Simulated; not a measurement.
## MgTe: zone-centre modes

These are results of DFT PBE, scalar-relativistic, plane waves, PAW, not measurements. Plane waves to 420 eV; Γ-centred k mesh 12×12×12; fixed occupations. No spin polarisation. Phonons by linear response, acoustic sum rule imposed.

The cell, relaxed at this level:
```yaml
crystal:
  lattice:
    - [0.00000, 2.98762, 2.98762]
    - [2.98762, 0.00000, 2.98762]
    - [2.98762, 2.98762, 0.00000]
  atoms:
    - { symbol: Mg, position: [0.00000, 0.00000, 0.00000] }
    - { symbol: Te, position: [0.50000, 0.50000, 0.50000] }
```

It was relaxed at this level from a Materials Project cell. Spin–orbit coupling is left out, which matters for heavy elements.

Task: Give the high-frequency dielectric tensor ε∞.

Result:
```
8.88 0.00 0.00
0.00 8.88 0.00
0.00 0.00 8.88
```

Task: Give the Born effective charges.

Result:
```tsv
atom	Z*xx	Z*yy	Z*zz	mean
Mg (atom 1)	2.76	2.76	2.76	2.76
Te (atom 2)	-2.76	-2.76	-2.76	-2.76
```

Task: How large is the static dielectric tensor with the ions free to move, and what share of it is ionic?

Result:
```
26.7  0.0  0.0
 0.0 26.7  0.0
 0.0  0.0 26.7
```
The ions give 67 % of its trace.

Timing: the PBE phonon run behind this took 80 s of wall time on one thread of Intel Xeon 6975P-C (Granite Rapids), with a peak memory of 0.95 GiB. The command was `dft run input.yaml --threads 1 --pin off --max-ram 2560MiB --backend cpu --events-out ev --progress --plain --runs-dir out`. The host was shared, so the time is rough. The program was a development build.
